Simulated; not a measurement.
The system is NbB2.

```xyz
3
Lattice="3.0860 0.0000 0.0000 -1.5430 2.6726 0.0000 0.0000 0.0000 3.3060" Properties=species:S:1:pos:R:3 pbc="T T T"
Nb    0.0000    0.0000    0.0000
B     1.5430    0.8909    1.6530
B     0.0000    1.7817    1.6530
```

Base run:

| Property | Result |
| --- | --- |
| Program | unnamed code |
| Functional | PBEsol |
| Potentials or basis | built-in PAW |
| Cutoff | 420 eV (not typed: the program's choice for these potentials) |
| k mesh | 10 × 10 × 8 |
| Occupations | fermi-dirac, width 0.05 eV |
| Spin | no spin polarisation |

Its results: band gap on the k mesh none (metal or under the smearing width); pressure 0.5 GPa.

Problem. The run is repeated on the same cell with these changes: functional from PBEsol to PBE; k mesh from 10 × 10 × 8 to 6 × 6 × 5. What comes out?

Solution. Band gap on the k mesh none (metal or under the smearing width); pressure 6.8 GPa.

Several settings changed at once, so the effect can't be laid on one alone.

Caveats: some runs use coarse meshes; the PAW data sets come from PBE, with cores solved anew for the run's functional, which leaves a small shift of forces and pressure (some runs).

Wall-clock times with 3 atoms in the input: PBE single point, 0.9 s; PBEsol band structure, 2.9 s. They ran on 2 threads of Arm Neoverse N1. The times give a sense of scale, and aren't a controlled comparison. The hosts were shared, so the times are rough. The program was a development build.
